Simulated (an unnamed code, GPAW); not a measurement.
## A script for TlBiS2 (PBE in single-zeta orbitals)

These are simulated results from GPAW 26.7.0, not measurements. The cell began as a measured structure and was relaxed with r2SCAN+rVV10 in plane waves (unnamed code). All runs are without spin polarisation.

It is trigonal, R-3m (No. 166); conventional cell a = 4.097 Å, c = 22.046 Å, 26.71 Å³ an atom. Tl has 6 S at 3.17 Å; Bi has 6 S at 2.84 Å; S has 3 Bi at 2.84 Å and 3 Tl at 3.17 Å.

The basis is minimal: single zeta, one radial function for each shell that the log's basis lists. It describes the filled bands fairly and the empty ones poorly.

Input script:

```python
import json
from ase import Atoms
from gpaw import GPAW, PW, FermiDirac

atoms = Atoms(['Tl', 'Bi', 'S', 'S'],
              cell=[[2.048706, 1.182821, 7.348663], [-2.048706, 1.182821, 7.348663], [0.0, -2.365642, 7.348663]],
              scaled_positions=[[0.5, 0.5, 0.5], [-0.0, -0.0, -0.0], [0.262236, 0.262236, 0.262236], [0.737764, 0.737764, 0.737764]],
              pbc=True)
calc = GPAW(mode='lcao', basis='sz(dzp)', h=0.2, xc='PBE', kpts={'size': (6, 6, 6), 'gamma': True},
            occupations=FermiDirac(0.02), maxiter=100, legacy_gpaw=True, txt='gpaw.txt')
atoms.calc = calc
res = {'energy': atoms.get_potential_energy(force_consistent=True)}
res['electrons'] = calc.get_number_of_electrons()
res['k'] = calc.get_ibz_k_points().tolist()
res['levels'] = [calc.get_eigenvalues(kpt=i).tolist() for i in range(len(res['k']))]
points = [[0.0, 0.0, 0.0], [0.5, 0.5, 0.5], [0.816062, 0.183938, 0.5], [0.5, -0.183938, 0.183938], [0.5, 0.0, 0.0], [0.341969, -0.341969, 0.0], [0.658031, 0.0, 0.341969], [0.5, 0.0, 0.5]]
bands = calc.fixed_density(kpts=points, symmetry='off', txt='bands.txt')
res['points'] = [bands.get_eigenvalues(kpt=i).tolist() for i in range(len(points))]
json.dump(res, open('results.json', 'w'))
print('free energy (eV):', round(res['energy'], 5))
```

Command: `python run.py`.

The log gpaw.txt, trimmed of paths, versions and times, then the last line on the terminal. An iter line gives the energy in eV and the logarithms of the changes of orbitals (plane waves alone) and density (c: converged):

```
___ ___ ___ _ _ _
 |   |   |_  | | | |

 | | | | | . | | | |

 |__ |  _|___|_____|  26.7.0
 |___|_|

Input parameters:
  basis: sz(dzp)
  h: 0.2
  kpts: {gamma: True,
         size: (6, 6, 6)}
  maxiter: 100
  mode: lcao
  occupations: {fixmagmom: False,
                name: fermi-dirac,
                width: 0.02}
  xc: PBE

System changes: positions, numbers, cell, pbc, initial_charges, initial_magmoms

Initialize ...

species:
  Tl:
    name:    Thallium
    Z:       81.0
    valence: 13
    core:    68
    charge:  0.0  # [|e|]
    compensation charges:
      type: gauss
      rc: 0.38  # [Å]
      lmax: 2
    cutoffs:
      filter: 2.11  # [Å]
      core: 2.55  # [Å]
    projectors
    | kind |    occ | energy [eV] | rcut [Å] |

    |------|--------|-------------|----------|

    |   6s |  2.000 |      -9.493 |    1.212 |

    |   6p |  1.000 |      -2.379 |    1.270 |

    |   5d | 10.000 |     -15.517 |    1.191 |

    |    s |        |      17.718 |    1.212 |

    |    p |        |      24.832 |    1.270 |

    |    d |        |      11.695 |    1.191 |

    LCAO basis set for Tl:
      Name: sz(dzp)
      Number of radial functions: 3
      Number of spherical harmonics: 9
        l=0, rc=7.3438 Bohr: 6s-sz confined orbital
        l=1, rc=11.0312 Bohr: 6p-sz confined orbital
        l=2, rc=4.8750 Bohr: 5d-sz confined orbital
      Number of RI-basis functions 0

  Bi:
    name:    Bismuth
    Z:       83.0
    valence: 15
    core:    68
    charge:  0.0  # [|e|]
    compensation charges:
      type: gauss
      rc: 0.38  # [Å]
      lmax: 2
    cutoffs:
      filter: 2.23  # [Å]
      core: 2.33  # [Å]
    projectors
    | kind |    occ | energy [eV] | rcut [Å] |

    |------|--------|-------------|----------|

    |   6s |  2.000 |     -14.385 |    1.286 |

    |   6p |  3.000 |      -4.580 |    1.275 |

    |   5d | 10.000 |     -27.119 |    1.349 |

    |    s |        |      12.827 |    1.286 |

    |    p |        |      22.631 |    1.275 |

    |    d |        |       0.093 |    1.349 |

    LCAO basis set for Bi:
      Name: sz(dzp)
      Number of radial functions: 3
      Number of spherical harmonics: 9
        l=0, rc=6.4219 Bohr: 6s-sz confined orbital
        l=1, rc=8.9531 Bohr: 6p-sz confined orbital
        l=2, rc=4.2344 Bohr: 5d-sz confined orbital
      Number of RI-basis functions 0

  S:
    name:    Sulfur
    Z:       16.0
    valence: 6
    core:    10
    charge:  0.0  # [|e|]
    compensation charges:
      type: gauss
      rc: 0.24  # [Å]
      lmax: 2
    cutoffs:
      filter: 1.77  # [Å]
      core: 1.66  # [Å]
    projectors
    | kind |    occ | energy [eV] | rcut [Å] |

    |------|--------|-------------|----------|

    |   3s |  2.000 |     -17.254 |    0.974 |

    |   3p |  4.000 |      -7.008 |    0.979 |

    |    s |        |       9.957 |    0.974 |

    |    p |        |      20.203 |    0.979 |

    |    d |        |       0.000 |    0.900 |

    LCAO basis set for S:
      Name: sz(dzp)
      Number of radial functions: 2
      Number of spherical harmonics: 4
        l=0, rc=5.5156 Bohr: 3s-sz confined orbital
        l=1, rc=6.9375 Bohr: 3p-sz confined orbital
      Number of RI-basis functions 0

Reference energy: -1156608.603019  # eV

Spin-paired calculation

Convergence criteria:
 Maximum [total energy] change in last 3 cyles: 0.0005 eV / valence electron
 Maximum integral of absolute [dens]ity change: 0.0001 electrons / valence electron
 Maximum integral of absolute [eigenst]ate change: 4e-08 eV^2 / valence electron
 Maximum number of scf [iter]ations: 100
 (Square brackets indicate name in SCF output, whereas a 'c' in
 the SCF output indicates the quantity has converged.)

Symmetries present (total): 4

  ( 1  0  0)  ( 0  1  0)  ( 0 -1  0)  (-1  0  0)
  ( 0  1  0)  ( 1  0  0)  (-1  0  0)  ( 0 -1  0)
  ( 0  0  1)  ( 0  0  1)  ( 0  0 -1)  ( 0  0 -1)

216 k-points: 6 x 6 x 6 Monkhorst-Pack grid + [1/12,1/12,1/12]
68 k-points in the irreducible part of the Brillouin zone
       k-points in crystal coordinates                weights
   0:     0.00000000    0.00000000    0.00000000          1/216
   1:     0.00000000    0.00000000    0.16666667          2/216
   2:     0.00000000    0.00000000    0.33333333          2/216
   3:     0.00000000    0.00000000    0.50000000          1/216
   4:     0.16666667   -0.16666667    0.00000000          2/216
   5:     0.16666667   -0.16666667    0.16666667          4/216
   6:     0.16666667   -0.16666667    0.33333333          4/216
   7:     0.16666667   -0.16666667    0.50000000          2/216
   8:     0.16666667    0.00000000   -0.33333333          4/216
   9:     0.16666667    0.00000000   -0.16666667          4/216
          ...
  67:     0.50000000    0.50000000    0.50000000          1/216

Wave functions: LCAO
  Diagonalizer: Serial LAPACK
  Atomic Correction: dense with blas
  Data-type: complex

Occupation numbers: Fermi-Dirac:
  width: 0.0200  # eV

Eigensolver
   LCAO using direct dense diagonalizer

Densities:
  Coarse grid: 16*16*16 grid
  Fine grid: 32*32*32 grid
  Total Charge: 0.000000

Density mixing:
  Method: separate
  Backend: msr1
  Linear mixing parameter: 0.05
  old densities: 10
  Width of damping distribution: 1.1
  Damping of long wavelength oscillations: 20

Hamiltonian:
  XC and Coulomb potentials evaluated on a 32*32*32 grid
  Using the PBE Exchange-Correlation functional
  Interpolation: tri-quintic (5. degree polynomial)
  Poisson solver: FastPoissonSolver using
    Stencil: 12*3+1=37 point O(h^6) finite-difference Laplacian
    FFT axes: [np.int64(0), np.int64(1), np.int64(2)]
    FST axes: []

XC parameters: PBE with 2 nearest neighbor stencil

Total number of cores used: 1

Number of atoms: 4
Number of atomic orbitals: 26
Number of bands in calculation: 26
Number of valence electrons: 40
Bands to converge: occupied
Positions:
   0 Tl     0.000000    0.000000   11.022994    ( 0.0000,  0.0000,  0.0000)
   1 Bi     0.000000    0.000000    0.000000    ( 0.0000,  0.0000,  0.0000)
   2 S      0.000000   -0.000000    5.781252    ( 0.0000,  0.0000,  0.0000)
   3 S     -0.000000    0.000000   16.264737    ( 0.0000,  0.0000,  0.0000)

Unit cell:
           periodic     x           y           z      points  spacing
  1. axis:    yes    2.048706    1.182821    7.348663    16     0.2190
  2. axis:    yes   -2.048706    1.182821    7.348663    16     0.2190
  3. axis:    yes    0.000000   -2.365642    7.348663    16     0.2190

  Lengths:   7.720046   7.720046   7.720046
  Angles:   30.778455  30.778455  30.778455

Effective grid spacing dv^(1/3) = 0.2966

iter:   1    -4.057620        c
iter:   2    -3.880298        c -1.24
iter:   3    -3.308319        c -1.28
iter:   4    -3.300294        c -2.02
iter:   5    -3.298171c       c -2.21
iter:   6    -3.298054c       c -3.26
iter:   7    -3.298050c       c -3.68
iter:   8    -3.298047c       c -4.13c

Converged after 8 iterations.

Energy contributions relative to reference atoms: (reference = -1156608.603019)

Kinetic:       +149.152291
Potential:     -139.585994
External:        +0.000000
XC:             -23.694943
Entropy (-ST):   -0.000003
Local:          +10.830600
SIC:             +0.000000
--------------------------
Free energy:     -3.298048
Extrapolated:    -3.298047

Showing only first 2 kpts
 Kpt  Band  Eigenvalues  Occupancy
  0    18      4.50466    2.00000
  0    19      6.15278    1.99922
  0    20      6.44671    0.00213
  0    21      8.06869    0.00000

  1    18      4.60635    2.00000
  1    19      5.25078    2.00000
  1    20      7.58524    0.00000
  1    21      8.61629    0.00000

Fermi level: 6.30983

Gap: 0.294 eV
Transition (v -> c):
  (s=0, k=0, n=19, [0.00, 0.00, 0.00]) -> (s=0, k=0, n=20, [0.00, 0.00, 0.00])
No difference between direct/indirect transitions

free energy (eV): -3.29805
```

The gap in the log is over the mesh alone; results.json adds the listed points. PBE in single-zeta orbitals gives a gap of 0.29 eV. On the same cell, plane-wave PBE (unnamed code, 8×8×8 k points and the special points) gives a gap of 0.39 eV and r2SCAN a gap of 0.62 eV; on shared hosts these took about 10 and 29 core-seconds on the 4-atom cell. Spin-orbit coupling, left out in all these runs, can cut or reorder the gap by tenths of an eV, up to about 1 eV with Pb or Bi.

Spin-orbit coupling is left out; in compounds of Pb, Bi, Tl or Hg it can lower a gap by up to about 1 eV, split its edges or invert the bands.
